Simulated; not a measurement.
# InGaAs$_{2}$: computed properties

Level of theory: DFT PBE, scalar-relativistic, plane waves, PAW.

Plane waves to 420 eV, a k mesh through Γ of 12×12×12 on the computed 4-atom cell and Gaussian smearing (0.10 eV); no spin polarisation.

The structure is relaxed at this level of theory with its symmetry kept, and needn't be the ground state of this composition.

Space group R3m (No. 160), trigonal, a = 4.221 Å, c = 20.741 Å. In is surrounded by 4 As at 2.63–2.68 Å; around Ga lie 4 As at 2.48–2.56 Å; As on its first site is surrounded by 1 Ga at 2.48 Å and 3 In at 2.63 Å; around As on its second site lie 3 Ga at 2.56 Å and 1 In at 2.68 Å.

| Item | Value |
| --- | --- |
| Volume per atom | 179.9 bohr³ |
| Formation energy from the elements' standard states (uncorrected) | -0.269 eV/atom |
| Kohn–Sham band gap | zero, with almost no states at the Fermi level |
| Density of states at the Fermi level | 0.0 states/eV per cell |
| Orbital (Löwdin) character within 0.5 eV of the Fermi level | As 4p 81 %, In 5p 11 % |
| Bader charge by site (e) | In (1 in the cell) 0.73, Ga (1 in the cell) 0.67, As (1 in the cell) -0.73, As (1 in the cell) -0.67 |

It was relaxed from a Materials Project cell. Löwdin shares on free-atom orbitals overweight diffuse shells.

Wall time of the runs with 4 atoms in the input, where recorded: PBE single point, 6.1 min; PBE cell relaxation, 6.7 min. They ran on one thread of Intel Xeon Platinum 8259CL (Skylake/Cascade Lake). This isn't a like-for-like benchmark. The hosts were shared with other jobs. The program was a development build.
